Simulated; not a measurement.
**ScPt: enthalpy against pressure**

ScPt, Pm-3m, a = 3.260 Å. The structure is a COD entry; whether it is the stable form wasn't checked. The program: PBEsol, PAW, 420 eV, Γ-centred 14×14×14 mesh on 2 atoms, Gaussian smearing 0.10 eV; no spin polarisation. Cell and atoms are relaxed at each pressure, and no other structure is tried, so the rows at high pressure may lie past a change of phase. y is the enthalpy over the state at zero pressure; there V0 = 17.327 Å³/atom. The pressures are the targets, met within 0.05 GPa.

| P (GPa) | y (eV/atom) |
| --- | --- |
| -1.0 | -0.1085 |
| 0.0 | 0.0000 |
| 1.0 | 0.1078 |
| 4.0 | 0.4271 |
| 12.0 | 1.2522 |
| 25.0 | 2.5268 |
| 50.0 | ? |
| 90.0 | 8.1372 |

Task: Fit y = c1 P + c2 P² + c3 P³ to the other rows, say what c1 and c2 mean, and predict the missing value.

Result: Least squares on the rows shown. y = 0.10781 P − 0.00029896 P² + 1.1743×10⁻⁶ P³. Since dH/dP = V, c1 is V0: 0.10781 eV/GPa × 160.2 = 17.271 Å³ against 17.327; c2 = −V0/(2B0) gives B0 = 180 GPa, where a Birch–Murnaghan fit to the volumes of the same runs (not shown) gives 152 GPa: a cubic over this range folds the higher terms into c2. Above P = −c2/(3 c3) = 85 GPa the cubic's slope, the volume, would rise with pressure, so the form fails there. At P = 50.0 the fit asked for gives 4.7899 eV/atom. The run gave 4.8084 eV/atom, so the fit is 0.0185 eV/atom too low, 0.22 % of the span of the series, against an rms of 0.0004 eV/atom on the fitted rows. With a term in P⁴ added, a fit to the same known rows predicts 4.8214 eV/atom, a smaller miss on the other side.

Spin–orbit coupling is left out, which can shift energies with elements as heavy as these.

Cost: 8 of the runs behind this (inputs of 2 atoms) needed 7.6 to 16 s of wall time each (median 14 s), on one thread of Arm Neoverse V2. Of these: PBEsol cell relaxation, 16 s. Launch command: `dft run input.yaml --threads 1 --pin off --max-ram 2560MiB --backend cpu --events-out ev --progress --plain --runs-dir out`. The hosts were shared with other jobs. The program was a development build.
